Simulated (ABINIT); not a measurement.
Runs of ABINIT 10.8.3 (patched build) on ScF3. Symmetry: Pm-3m, No. 221, cubic system. The conventional cell has a = 4.012 Å, b = 4.012 Å, c = 4.012 Å, α = 90.00°, β = 90.00°, γ = 90.00°. Sc (site symmetry m-3m) is surrounded by 6 F at 2.01 Å. F (site symmetry 4/mmm) is surrounded by 2 Sc at 2.01 Å. 

```tsv
task	level	k mesh	mesh quality	gap on the mesh (eV)	pressure (GPa)
band structure	LDA-Teter	7 × 7 × 7	not flagged	6.23	-2.9
single point	LDA	9 × 9 × 9	not flagged	6.22	-2.9
band structure	LDA-VWN	7 × 7 × 7	not flagged	6.24	-3.0
band structure	LDA	7 × 7 × 7	not flagged	6.24	-2.9
single point	LDA	6 × 6 × 6	not flagged	(a)	-2.9
single point	LDA	3 × 3 × 3	coarse	(b)	-2.9
band structure	LDA-PZ	7 × 7 × 7	not flagged	6.24	-2.9
single point	LDA	4 × 4 × 4	not flagged	6.20	-2.9
```

Alike in all rows: potentials or basis JTH PAW LDA v2.0; no spin polarisation; cell as given; cutoff (eV) 626; smearing fermi-dirac 0.05 eV.

Question: Estimate the missing entries.

Answer: (a) 6.21; (b) 6.34.

Caveats: some runs use coarse meshes; an odd mesh through Γ misses points on the zone boundary, where band edges often lie (some runs).

Not every run made on this cell is shown here.

Wall-clock times with 4 atoms in the input: LDA single point (4 runs), 9 to 80 s each; LDA-Teter band structure, 47 s; LDA band structure, 77 s; LDA-VWN band structure, 81 s; LDA-PZ band structure, 82 s. They ran on one thread of AMD EPYC 9R45 (Zen 5) or Arm Neoverse V2. Each time covers all that its run computed. The hosts were shared with other jobs, which can slow a run.
